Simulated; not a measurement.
# MnPd: the effect of functional

The system is MnPd.

```
CELL_PARAMETERS angstrom
3.11013 0.00000 0.00000
0.00000 3.11013 0.00000
0.00000 0.00000 3.11013
ATOMIC_POSITIONS crystal
Pd 0.50000 0.50000 0.50000
Mn 0.00000 0.00000 0.00000
```

The cell comes from a database or a generator and needn't be the stable form of this composition.

Alike in all runs:

| Quantity | Value |
| --- | --- |
| Program | unnamed code |
| Task | band structure |
| Potentials or basis | all-electron LAPW, scalar-relativistic |
| Cutoff | 266 eV (chosen from the basis error) |
| Basis error allowed | 0.001 eV/atom |
| k mesh | 9 × 9 × 9 |
| Occupations | fermi-dirac, width 0.05 eV |
| Spin | collinear spin, ferromagnetic start |
| Starting moments | [0.0, 4.0] μB |

```tsv
functional	pressure (GPa)	moment (μB)
PBE	1.1	4.36
LDA	-11.9	4.31
PBEsol	?	?
```

Q: What does the run with functional PBEsol give?

A: Pressure -6.0 GPa; moment 4.36 μB.

Wall-clock times with 2 atoms in the input: LDA band structure, 21 s; PBEsol band structure, 21 s; PBE band structure, 22 s. They ran on 2 threads of Arm Neoverse V1. Each time covers all that its run computed. The hosts were shared, and the program was a development build.
